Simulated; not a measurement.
Here are 2 structures of Na3Sb, each relaxed with r2SCAN (a PAW code). Computed values for non-magnetic cells; some structures come from databases, others from prototypes and may be hypothetical.

BiF3 type:
```
CELL_PARAMETERS angstrom
0.00000 3.73085 3.73085
3.73085 0.00000 3.73085
3.73085 3.73085 0.00000
ATOMIC_POSITIONS crystal
Na 0.25000 0.25000 0.25000
Na 0.75000 0.75000 0.75000
Na 0.50000 0.50000 0.50000
Sb 0.00000 0.00000 0.00000
```

database P6_3/mmc (8 atoms):
```
CELL_PARAMETERS angstrom
5.32785 0.00000 0.00000
-2.66393 4.61405 0.00000
0.00000 0.00000 9.47745
ATOMIC_POSITIONS crystal
Na 0.33333 0.66667 0.91687
Na 0.66667 0.33333 0.41687
Na 0.00000 0.00000 0.25000
Na 0.00000 0.00000 0.75000
Na 0.33333 0.66667 0.58313
Na 0.66667 0.33333 0.08313
Sb 0.66667 0.33333 0.75000
Sb 0.33333 0.66667 0.25000
```

(1) Which is lowest in energy with r2SCAN, and by how much?

(2) Does the order change among the functionals that relaxed these cells?

(3) What gaps does HSE06 give on these cells?

(4) What gaps does PBE give on these cells?

Answers

(1) Among these cells the lowest with r2SCAN is database P6_3/mmc (8 atoms), 23 meV an atom below the next, BiF3 type. Other structures, not computed here, could lie lower.

(2) Not for the lowest cell. PBEsol, PBE agree on the lowest cell. PBEsol: BiF3 type 15, database P6_3/mmc (8 atoms) 0 meV an atom. PBE: BiF3 type 23, database P6_3/mmc (8 atoms) 0 meV an atom.

(3) BiF3 type: 1.09 d (Γ); database P6_3/mmc (8 atoms): 1.00 d (Γ) (eV; d direct, i indirect).

(4) BiF3 type: 0.50 d (Γ); database P6_3/mmc (8 atoms): 0.45 d (Γ) (eV; d direct, i indirect).

No spin-orbit coupling is included; it can move band edges with weight on the heavy atoms by tenths of an eV.

The meshes of the hybrids are coarse, so their gaps aren't converged to the digits shown.

Run times: 16 timed runs behind this (inputs of 4 to 8 atoms) took 3.2 s to 2 min of wall time each (median 20 s), on 2 threads of AMD EPYC 7R13 (Zen 3) or Arm Neoverse V1, plus one NVIDIA H100 GPU for 2 of the runs. Among them: PBE band structure (2 runs), 3.2 to 14 s each on 2 threads; HSE06 single point (2 runs), 55 to 65 s each on 2 threads, plus one NVIDIA H100 GPU for one of the runs. This isn't a like-for-like benchmark. The hosts were shared with other jobs. The program was a development build.
